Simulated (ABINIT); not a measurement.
A run of ABINIT 10.8.3 (patched build):

File run.abi:

```
# Datasets: ground state, then fixed potential
ndtset 2

# Pseudopotentials
pp_dirpath "./"
pseudos "As.upf, Al.upf"

# Structure
acell 4.0027900669 4.0027900669 4.0027900669 Angstrom
rprim
     0.0000000000     0.7071067812     0.7071067812
     0.7071067812     0.0000000000     0.7071067812
     0.7071067812     0.7071067812     0.0000000000
ntypat 2
znucl 33 13
natom 2
typat 1 2
xred
     0.7500000000     0.7500000000     0.7500000000
     0.0000000000     0.0000000000     0.0000000000

# Plane-wave basis
ecut 1142.878222 eV

# Exchange and correlation
ixc 11

# Bands and occupations
occopt 3
tsmear 0.00183747

# SCF cycle
nstep 100

# Output
iomode 3
prtwf 0
prteig 0
prtebands 0
enunit 1
prtden1 1

# Dataset 1
kptopt1 1
ngkpt1 8 8 8
nshiftk1 1
shiftk1 0.0 0.0 0.0
nband1 13
tolvrs1 1.0e-10

# Dataset 2: bands along G-X-W-K-G-L-U-W-L-K
iscf2 -2
getden2 1
nband2 17
nbdbuf2 2
tolwfr2 1.0e-12
kptopt2 -9
ndivsm2 5
prteig2 1
kptbounds2
     0.0000000000     0.0000000000     0.0000000000
     0.5000000000     0.0000000000     0.5000000000
     0.5000000000     0.2500000000     0.7500000000
     0.3750000000     0.3750000000     0.7500000000
     0.0000000000     0.0000000000     0.0000000000
     0.5000000000     0.5000000000     0.5000000000
     0.6250000000     0.2500000000     0.6250000000
     0.5000000000     0.2500000000     0.7500000000
     0.5000000000     0.5000000000     0.5000000000
     0.3750000000     0.3750000000     0.7500000000
```

Potentials or basis: PseudoDojo NC SR PBE v0.5 standard.

Launch:

```console
$ abinit run.abi > log 2>&1
```

Hardware: 1 thread of Arm Neoverse V1, with other jobs on the host.

Q: Estimate the wall time of this run.

A: Wall time 3.4 min on 1 thread of Arm Neoverse V1, on a shared host, peak memory 0.17 GiB. Counts: scf iterations 11, k points 29, bands 13, plane waves 3996.
